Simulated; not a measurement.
Runs of the program on SnTe. Symmetry: Fm-3m, No. 225, cubic system. The conventional cell has a = 6.302 Å, b = 6.302 Å, c = 6.302 Å, α = 90.00°, β = 90.00°, γ = 90.00°. Around Te (site symmetry m-3m) lie 6 Sn at 3.15 Å. Sn (site symmetry m-3m) has 6 Te at 3.15 Å as nearest neighbours.

```csv
task,level,spin,cell,k mesh,cutoff (eV),points for each segment of the path,mesh quality,pressure (GPa),relaxed volume (Å³/atom)
relaxation of cell and atoms,HSE06,off,relaxed,4 × 4 × 4,420,-,coarse,0.0,32.15
single point,HSE06,"SOC, no magnetisation",as given,3 × 3 × 3,420,-,coarse,1.2,-
relaxation of cell and atoms,BLYP+D3(BJ),off,relaxed,7 × 7 × 7,420,-,not flagged,0.0,31.97
band structure,r2SCAN,"SOC, no magnetisation",as given,5 × 5 × 5,500,14,not flagged,1.5,-
relaxation of cell and atoms,revPBE+D4,off,relaxed,7 × 7 × 7,420,-,not flagged,0.0,31.09
relaxation of cell and atoms,revPBE+D3(BJ),off,relaxed,7 × 7 × 7,420,-,not flagged,0.0,30.77
relaxation of cell and atoms,PBEsol+D4,off,relaxed,7 × 7 × 7,420,-,not flagged,0.0,(b)
band structure,r2SCAN,off,as given,7 × 7 × 7,500,14,not flagged,1.5,-
relaxation of cell and atoms,BLYP,off,relaxed,7 × 7 × 7,420,-,not flagged,0.0,(a)
relaxation of cell and atoms,RPBE+D4,off,relaxed,7 × 7 × 7,420,-,not flagged,0.0,30.84
relaxation of cell and atoms,revPBE,off,relaxed,7 × 7 × 7,420,-,not flagged,0.0,33.71
relaxation of cell and atoms,RPBE+D3(BJ),off,relaxed,7 × 7 × 7,420,-,not flagged,0.0,25.31
```

Alike in all rows: potentials or basis built-in PAW; smearing fermi-dirac 0.05 eV.

**Question.** Estimate the missing entries.

**Answer.** (a) 35.88; (b) 30.25.

Caveats: some runs use coarse meshes; the PAW data sets come from PBE, with cores solved anew for the run's functional, which leaves a small shift of forces and pressure; the plane-wave basis is chosen anew once the cell has moved, so the energies of steps on either side of that aren't comparable (some runs); the thresholds are loose for stress (some runs); the volume moved by +15 % from the deposited cell, more than functionals usually miss (some runs); the volume moved by over 15 % (some runs); the volume moved by -19 % from the deposited cell, more than functionals usually miss (some runs).

Runs at the PBE level aren't shown here.

Time and hardware: 12 timed runs behind this (inputs of 2 atoms) needed 2.4 to 52 s of wall time each (median 3.3 s), on 2 threads of Arm Neoverse V2 or Intel Xeon Platinum 8488C (Sapphire Rapids). Among them: BLYP+D3(BJ) cell relaxation, 2.4 s; revPBE+D4 cell relaxation, 2.7 s; PBEsol+D4 cell relaxation, 2.9 s; BLYP cell relaxation, 4.4 s; HSE06 single point with spin-orbit coupling, 34 s; r2SCAN band structure with spin-orbit coupling, 52 s. Launch command: `dft run input.yaml --threads 2 --pin off --max-ram 5632MiB --backend cpu --events-out ev --progress --plain --runs-dir out`. This isn't a like-for-like benchmark. The hosts were shared with other jobs. The program was a development build.
